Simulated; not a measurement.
Runs of the program on HfS. The structure is hexagonal, space group P-6m2 (No. 187). Conventional cell: a = 3.385 Å, b = 3.385 Å, c = 3.429 Å, α = 90.00°, β = 90.00°, γ = 120.00°. Hf (site symmetry -6m2) is surrounded by 6 S at 2.60 Å. S (site symmetry -6m2) is surrounded by 6 Hf at 2.60 Å. The cell comes from a database or a generator and needn't be the stable form of this composition.

```csv
task,level,potentials or basis,k mesh,cutoff (eV),smearing,basis error allowed,mesh quality,gap on the mesh (eV),pressure (GPa)
phonons,PBE,"all-electron LAPW, scalar-relativistic",9 × 9 × 8,238,fermi-dirac 0.05 eV,0.002 eV/atom,not flagged,none,-
phonons,PBEsol,all-electron PAW datasets made for the crystal,9 × 9 × 8,400,fermi-dirac 0.05 eV,-,not flagged,none,-
single point,PBE,"all-electron LAPW, scalar-relativistic",5 × 5 × 5,222,fermi-dirac 0.04 eV,0.002 eV/atom,coarse,none,2.4
elastic constants,PBE,"all-electron LAPW, scalar-relativistic",7 × 7 × 6,238,fermi-dirac 0.05 eV,0.002 eV/atom,coarse,none,(a)
```

Alike in all rows: no spin polarisation; cell as given.

**Question.** Fill in the values left out.

**Answer.** (a) 2.3.

Caveats: some runs use coarse meshes; a metal's response needs a denser mesh (some runs); the k mesh is thin for a metal, which can move the energy by tens of meV per atom (some runs); elastic constants of metals need much finer meshes, so these are rough (some runs).

A k mesh can miss the band edges, and the runs leave out spin-orbit coupling on Hf.

A gap of «none» marks a metal or a gap under the smearing width.

The runs don't all hold the same shells in valence.

Wall time of the runs: PBE single point (2 atoms), 6.6 s; PBEsol phonon run, 2.5 min; PBE phonon run, 3.4 min; PBE elastic-constant run (2 atoms), 5.5 min. They ran on one thread of Arm Neoverse V1. Launch command: `dft run input.yaml --threads 1 --pin off --max-ram 3072MiB --backend cpu --events-out ev --progress --plain --runs-dir out`. The times give a sense of scale, and aren't a controlled comparison. The hosts were shared, and the program was a development build.
